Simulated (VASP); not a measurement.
Set up this calculation in VASP 6.6.1, as the native input.

```yaml
Task: relaxation of cell and atoms
Functional: PBEsol
Potentials_or_basis: VASP PAW PBE potentials, release 64 (Nb_sv, Ga_d)
Cutoff: 350 eV
k_mesh: 16 × 16 × 16
Occupations: gaussian, width 0.1 eV
Spin: no spin polarisation
Further_INCAR_settings: ALGO = Normal; EDIFF = 1e-07; IBRION = 2; EDIFFG = -0.002; NSW = 80; ISIF = 3
```

The structure of NbGa3 lies in POSCAR:

```
NbGa3
1.0
   -1.8965000000      1.8965000000      4.3524500000
    1.8965000000     -1.8965000000      4.3524500000
    1.8965000000      1.8965000000     -4.3524500000
Nb Ga
1 3
Direct
    0.0000000000      0.0000000000      0.0000000000
    0.5000000000      0.5000000000      0.0000000000
    0.7500000000      0.2500000000      0.5000000000
    0.2500000000      0.7500000000      0.5000000000
```

One way to write it, as run:

INCAR

```
PREC = Accurate
ENCUT = 350
EDIFF = 1E-7
ISMEAR = 0
SIGMA = 0.1
LREAL = F
LASPH = T
NELM = 80
ALGO = Normal
ISIF = 3
LWAVE = F
LCHARG = F
GGA = PS
IBRION = 2
NSW = 80
EDIFFG = -0.002
```

KPOINTS

```
regular mesh
0
Gamma
  16 16 16
```

Potentials or basis: VASP PAW PBE potentials, release 64 (Nb_sv, Ga_d).

Run with:

```console
$ cat potpaw_PBE.64/Nb_sv/POTCAR potpaw_PBE.64/Ga_d/POTCAR > POTCAR
$ mpirun -np 1 vasp_std > vasp.out
```

It gave:

The relaxed volume is 15.39 Å³/atom and the relaxed cell is a = 5.088 Å, b = 5.088 Å, c = 5.088 Å, α = 136.52°, β = 136.52°, γ = 63.18°. The space group after relaxing (to 0.05 Å) is I4/mmm (No. 139). The energy gained by relaxing is 1.9 meV/atom, the ionic steps are 9 and the pressure after relaxing is 0.0 GPa. The band gap on the k mesh is none (metal or under the smearing width).

Caveat: the cutoff is under 1.25 times the usual one of these potentials, so pressure, stress and relaxed cells hold a basis-set (Pulay) error; the PAW data sets were made with another functional, which shifts forces and pressure a little.

It took 14 min on 1 thread of Intel(R) Xeon(R) 6975P-C (Granite Rapids), on a shared host, peak memory 0.45 GiB.
